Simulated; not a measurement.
Runs of the program on TlBr. The structure is cubic, space group Fm-3m (No. 225). Conventional cell: a = 6.684 Å, b = 6.684 Å, c = 6.684 Å, α = 90.00°, β = 90.00°, γ = 90.00°. Tl (site symmetry m-3m) is surrounded by 6 Br at 3.34 Å. Around Br (site symmetry m-3m) lie 6 Tl at 3.34 Å. The cell comes from a database or a generator and needn't be the stable form of this composition.

| level | gap on the mesh (eV) | pressure (GPa) | relaxed volume (Å³/atom) |
| --- | --- | --- | --- |
| BLYP | 2.73 | 0.0 | (a) |
| PBEsol | 2.15 | 0.0 | 35.29 |
| LDA | (b) | 0.0 | 33.13 |
| revPBE | 2.86 | 0.0 | (c) |
| RPBE | 2.95 | 0.0 | 43.16 |

Alike in all rows: task relaxation of cell and atoms; potentials or basis all-electron LAPW, scalar-relativistic; no spin polarisation; cell relaxed; k mesh 7 × 7 × 7; smearing fermi-dirac 0.05 eV; basis error allowed 0.001 eV/atom.

Q: Fill in the values left out.

A: (a) 42.06; (b) 1.87; (c) 41.95.

Caveats: spin-orbit coupling is left out, which as a rule narrows the gap of such compounds by several tenths of an eV; an odd mesh through Γ misses points on the zone boundary, where band edges often lie; the volume moved by over 15 % (some runs).

A k mesh can miss the band edges, and the runs leave out spin-orbit coupling on Br, Tl.

Runs at the PBE level aren't shown here.

Wall time of the runs with 2 atoms in the input: PBEsol cell relaxation, 20 s; LDA cell relaxation, 20 s; BLYP cell relaxation, 23 s; revPBE cell relaxation, 23 s; RPBE cell relaxation, 23 s. They ran on one thread of Arm Neoverse V1. The times give a sense of scale, and aren't a controlled comparison. The hosts were shared, so the times are rough. The program was a development build.
